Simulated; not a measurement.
# KScO₂: do energies and stresses tell the same story?

The calculation used an electronic-structure code, DFT PBE, scalar-relativistic, plane waves, PAW.

Settings: cutoff 420 eV, Γ-centred mesh 9×9×9 on the computed 4-atom cell, Gaussian smearing of 0.02 eV; no spin polarisation.

Relaxed cell: R-3m, a = 3.242 Å, b = 3.242 Å, c = 18.447 Å, α = 90.00°, β = 90.00°, γ = 120.00°, 4 atoms in the primitive cell. Whether it is the stable form of this composition wasn't checked.

Energies at zero smearing and pressures from the stress tensor, at volumes with shape and atoms relaxed:
```tsv
V (Å³/atom)	E − E(first) (meV/atom)	P (GPa)
12.311	0.00	16.57
12.731	-36.36	11.33
13.150	-60.09	6.91
13.570	-73.14	3.17
13.990	-77.19	0.01
14.409	-73.59	-2.68
14.829	-63.55	-4.94
15.389	-41.80	-7.44
```

Problem. Check P = −dE/dV between neighbouring volumes, and get the bulk modulus from the pressures alone.

Solution. With 1 eV/Å³ = 160.2 GPa:
| middle V (Å³/atom) | −ΔE/ΔV (GPa) | mean P (GPa) |
| --- | --- | --- |
| 12.521 | 13.880 | 13.951 |
| 12.940 | 9.060 | 9.122 |
| 13.360 | 4.983 | 5.040 |
| 13.780 | 1.545 | 1.586 |
| 14.199 | -1.373 | -1.339 |
| 14.619 | -3.834 | -3.811 |
| 15.109 | -6.228 | -6.189 |

The two differ by 0.07 GPa at most. The mean of two end pressures misses the average over a step by about ΔV² P″/12, up to 0.07 GPa here; with that taken off 0.01 GPa remains. Around V = 13.990 Å³/atom, the two neighbours give B = −V ΔP/ΔV = 13.990 × 5.85 / 0.839 = 97.5 GPa, against B0 = 96.8 GPa from the Birch–Murnaghan fit of the energies.

Cost: 9 runs of about 4.6 core-minutes in all, on Arm Neoverse V1 (shared hosts).